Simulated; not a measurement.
A 2-atom cell of TlI started from a crystallographic database, relaxed with r2SCAN+rVV10, was run under altered settings. All numbers are computed, without spin polarisation but where a row says otherwise.

```
Tl I
1.0
     4.18642    0.00000    0.00000
     0.00000    4.18642    0.00000
     0.00000    0.00000    4.18642
Tl I
1 1
Direct
  0.00000 0.00000 0.00000
  0.50000 0.50000 0.50000
```

The base run's other keys:
```yaml
kpoints:
  mp_grid: { grid: [4, 4, 4] }
hamiltonian:
  xc: hse06
scf:
  occupations: { method: fixed }
  n_extra_bands: 4
```

It takes 11 iterations with 1365 plane waves at 420 eV and 10 k points, and leaves a mean stress of +1.28 GPa. The gap over this mesh is 2.208 eV.

Outcomes, with energy and stress as changes against the base:
```tsv
setting	outcome	ΔF (meV/atom)	Δ mean stress (GPa)	gap on the mesh (eV)	iterations
PBE hybrid, exx coeff 0.75, omega 0.5 1/Å	converged	–	-0.3	2.276	16
PBE hybrid, exx coeff 0.3, omega 0.2078 1/Å	converged	–	-0.1	2.325	11
scf.exx.singularity: none	converged	+2.5	0.0	2.207	11
PBE hybrid, exx coeff 0.75, omega 0.2078 1/Å	converged	–	-0.5	3.429	16
kpoints.mp_grid.grid: [2, 2, 2]	converged	+308	+3.6	2.118	14
scf.mixing.beta: 0.005	converged	0.0	0.0	2.208	22
```
A dash marks a value that wasn't obtained or can't be compared. Stress is positive in compression.

- PBE hybrid, exx coeff 0.75, omega 0.5 1/Å. That is 75 % exact exchange, screened with ω = 0.5 1/Å, against HSE06's 25 % screened at 0.208 1/Å. The mean stress moves by -0.3 GPa and the gap on the mesh by +0.068 eV (to 2.276). Totals of different functionals aren't comparable.
- PBE hybrid, exx coeff 0.3, omega 0.2078 1/Å. That is 30 % exact exchange, screened with ω = 0.2078 1/Å, against HSE06's 25 % screened at 0.208 1/Å. The mean stress moves by -0.1 GPa and the gap on the mesh by +0.117 eV (to 2.325). Totals of different functionals aren't comparable.
- PBE hybrid, exx coeff 0.75, omega 0.2078 1/Å. That is 75 % exact exchange, screened with ω = 0.2078 1/Å, against HSE06's 25 % screened at 0.208 1/Å. The mean stress moves by -0.5 GPa and the gap on the mesh by +1.221 eV (to 3.429). Totals of different functionals aren't comparable.
- kpoints.mp_grid.grid: [2, 2, 2]. The free energy moves by +308 meV an atom, the mean stress by +3.6 GPa and the gap on the mesh by -0.090 eV (to 2.118). The mesh is too coarse.

Within 1 meV an atom, 0.1 GPa and 0.005 eV of the base stay: scf.mixing.beta: 0.005.

Spin-orbit coupling is left out; in compounds of Pb, Bi, Tl or Hg it can lower a gap by up to about 1 eV, split its edges or invert the bands.

The program warns that its thresholds are loose for a hybrid's stress.

The meshes of the hybrids are coarse, so their gaps aren't converged to the digits shown.

Run times: 7 timed runs behind this (inputs of 2 atoms) took 3.6 to 12 s of wall time each (median 9.7 s), on 4 threads (processor not recorded). Of these: HSE06 single point, 9.7 s. Launch command: `dft run input.yaml --threads 4 --pin off --max-ram 3686MiB --backend cpu --events-out ev --progress --plain --runs-dir out`. The program was a development build.
